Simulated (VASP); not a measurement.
Crystal: Te2Pd.

```
Te Pd
1.0
     4.03650    0.00000    0.00000
    -2.01825    3.49571    0.00000
     0.00000    0.00000    5.12620
Te Pd
2 1
Direct
  0.33333 0.66667 0.25000
  0.66667 0.33333 0.75000
  0.00000 0.00000 0.00000
```

- Program: VASP 6.6.1
- Task: relaxation of cell and atoms
- Functional: PBE
- Dispersion: D3(BJ)
- Potentials or basis: VASP PAW PBE potentials, release 64 (Te, Pd)
- Cutoff: 600 eV
- k mesh: 12 × 12 × 7
- Occupations: methfessel-paxton, width 0.1 eV
- Spin: no spin polarisation

At the start: pressure 3.1 GPa; volume 24.11 Å³/atom.

Problem. How do energy, volume and symmetry change on relaxing?

Solution. Over 10 steps the energy falls by 34.8 meV/atom and the volume is 23.78 Å³/atom (-1.4 %); space group P-3m1 (No. 164, to 0.05 Å).

Step by step:
```tsv
step	energy change (eV)	largest force (eV/Å)	pressure (GPa)	volume (Å³)
1	0.0000	0.9782	3.09	72.33
2	-0.0158	0.0389	-4.34	77.31
3	-0.0490	0.4273	-1.34	74.96
4	-0.0774	0.3082	-0.96	73.84
5	-0.1036	0.0421	0.13	71.55
6	-0.1038	0.0214	0.22	71.38
7	-0.1039	0.0486	-0.35	71.69
8	-0.1041	0.0191	-0.11	71.56
9	-0.1044	0.0138	-0.04	71.44
10	-0.1045	0.0097	0.05	71.34
```

Final structure:
```
Te Pd
1.0
     4.04605    0.00000    0.00000
    -2.02302    3.50398    0.00000
     0.00000    0.00000    5.03235
Te Pd
2 1
Direct
  0.33333 0.66667 0.27272
  0.66667 0.33333 0.72728
  0.00000 0.00000 0.00000
```

Caveat: pairwise dispersion overbinds metals, which lowers pressure and volume.

Time and hardware: the PBE+D3(BJ) cell relaxation behind this (3 atoms in its input) needed 4.3 min of wall time on one MPI rank of Intel Xeon 6975P-C (Granite Rapids). Command: `mpirun -np 1 vasp_std > vasp.out`. The host was shared with other jobs.
